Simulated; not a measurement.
# CdO: equation of state with LDA

Crystal: CdO.

```
Cd O
1.0
     3.64389    0.00000    0.00000
    -1.82195    3.15571    0.00000
     0.00000    0.00000    5.72849
Cd O
2 2
Direct
  0.33333 0.66667 0.99866
  0.66667 0.33333 0.49866
  0.33333 0.66667 0.38624
  0.66667 0.33333 0.88624
```

Measurements of this composition are mostly on another form, of space group No. 225.

* Program: an electronic-structure code
* Task: equation of state
* Functional: LDA
* Potentials or basis: built-in PAW
* Cutoff: 420 eV
* Density cutoff: 1680 eV
* k mesh: 8 × 8 × 5
* Occupations: fermi-dirac, width 0.05 eV
* Spin: no spin polarisation

```
Equilibrium volume                        : 15.49 Å³/atom (rough: see the caveat)
Bulk modulus at fixed shape and positions : 119 GPa (rough)
```

Energy against volume, from the lowest point:
| volume (Å³/atom) | energy (meV/atom) |
| --- | --- |
| 15.480 | 0.00 |
| 15.809 | 2.30 |
| 16.139 | 9.19 |
| 16.468 | 20.19 |
| 16.797 | 34.87 |
| 17.127 | 52.70 |
| 17.456 | 73.40 |

All runs of the series together: 20 s on 2 threads of Arm Neoverse V1 (shared host).

Caveat: the minimum lies near or beyond the end of the volumes run; the cell was scaled at fixed shape and fractional positions, which overstates the stiffness of a crystal with free parameters, most of all of layers and chains.
